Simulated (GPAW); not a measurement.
TaC:

```
Ta C
1.0
     0.00000    2.22300    2.22300
     2.22300    0.00000    2.22300
     2.22300    2.22300    0.00000
Ta C
1 1
Direct
  0.00000 0.00000 0.00000
  0.50000 0.50000 0.50000
```

Program: GPAW 26.7.0. Alike in all runs: cell as given; cutoff (eV) 800.

**Question.** Order these runs on this cell by their pressure, lowest first.
A. level RPBE; potentials or basis the program's PAW data sets (release 1.2.1) made for this functional, pw; spin off; k mesh 10 × 10 × 10; smearing fermi-dirac 0.05 eV; band path GXWKGLUWLK,UX; band points 100
B. level PBE; potentials or basis GPAW PAW data sets (gpaw-data 1.2.1), pw; spin off; k mesh 10 × 10 × 10; smearing gaussian 0.016 eV
C. level PBEsol; potentials or basis PAW data sets generated in the run's folder for this functional, pw; spin SOC, no magnetisation; k mesh 7 × 7 × 7; smearing fermi-dirac 0.05 eV; band path GXWKGLUWLK,UX; band points 60; spin axis theta (degrees) 0; spin axis phi (degrees) 0; soc after scf second variation

**Answer.** C (-1.1 GPa), B (7.2 GPa), A (12.3 GPa).

Caveats: spin-orbit coupling was added after a scalar SCF, so levels and gaps hold it while energy, forces, pressure and moments don't (some runs).

Wall times with 2 atoms in the input: PBE single point, 23 s; PBEsol band structure, 33 s; RPBE band structure, 50 s. They ran on one thread of Arm Neoverse V1. This isn't a like-for-like benchmark. The hosts were shared, so the times are rough.
